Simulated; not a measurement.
**Field gradients of Cs2SnH6O12 from run to run**

Cell of run 1: a measured structure from the Crystallography Open Database (COD), ions relaxed with PBE at fixed cell.

Space group P-3 (No. 147); a = 7.5575, c = 5.1050 Å, γ = 120.00°.

```
site  Wyckoff  site symmetry       x       y       z
  Cs       2d            3..  0.6667  0.3333  0.6118
  Sn       1b           -3..  0.0000  0.0000  0.5000
   H       6g              1  0.2978  0.0270  0.9995
 O10       6g              1  0.2635  0.1881  0.2705
 O16       6g              1  0.3628  0.0754  0.1785
```

One atom of each set is listed.

All runs are DFT with the program (plane waves and PAW, scalar-relativistic unless spin–orbit coupling is named, Γ-centred meshes, Fermi–Dirac smearing where given) in this cell.

Run 1: PBE, atoms relaxed; 420 eV, 5×5×6 k-points, smearing 0.05 eV.
Run 2: r2SCAN, at the relaxed atoms; 500 eV, 5×5×6 k-points, smearing 0.05 eV.
Run 3: PBE with spin–orbit coupling, at the relaxed atoms; 420 eV, 5×5×6 k-points, smearing 0.05 eV.
Run 4: PBE, gradients read without the response of the cores, at the relaxed atoms; 420 eV, 5×5×6 k-points, smearing 0.05 eV.

Q: What does each run give, and what moves the gradients most?

A: 

```tsv
run	Cs V_zz (η)	Sn V_zz (η)	H V_zz (η)	O10 V_zz (η)	O16 V_zz (η)
1	0.74 (0.00)	-1.04 (0.00)	2.35 (0.25)	27.8 (0.44)	27.3 (0.70)
2	0.78 (0.00)	-0.73 (0.00)	2.24 (0.27)	28.7 (0.42)	28.1 (0.70)
3	0.75 (0.00)	-1.04 (0.00)	2.35 (0.25)	27.8 (0.44)	27.3 (0.70)
4	0.73 (0.00)	-0.75 (0.00)	2.35 (0.25)	28.5 (0.44)	27.9 (0.70)
```

V_zz in 10²¹ V/m². Against run 1, the gradient tensors on these sites move by at most 0.86 in run 2 (O10), 0.01 in run 3, 0.65 in run 4 (O10). Taken one at a time, the functional (r2SCAN with its higher cutoff) moves the tensors on these sites by up to 0.86 (largest principal value of the change, on O10), the response of the cores by 0.65 (O10), spin–orbit coupling by 0.01.

With these PAW files V_zz is typically within 2 to 3 % of all-electron values, but misses above 10 % occur on Sn. In run 2 the atoms aren't at the calculated equilibrium (largest force 0.44 eV/Å). The entry's hydrogen positions were far off; the other atoms hardly move on relaxation.

Run times: 4 timed runs behind this (inputs of 21 atoms) took 48 s to 8.6 min of wall time each, on one thread of Arm Neoverse V2. Launch command: `dft run input.yaml --threads 1 --pin off --max-ram 3072MiB --backend cpu --events-out ev --progress --plain --runs-dir out`. The hosts were shared, and the program was a development build.
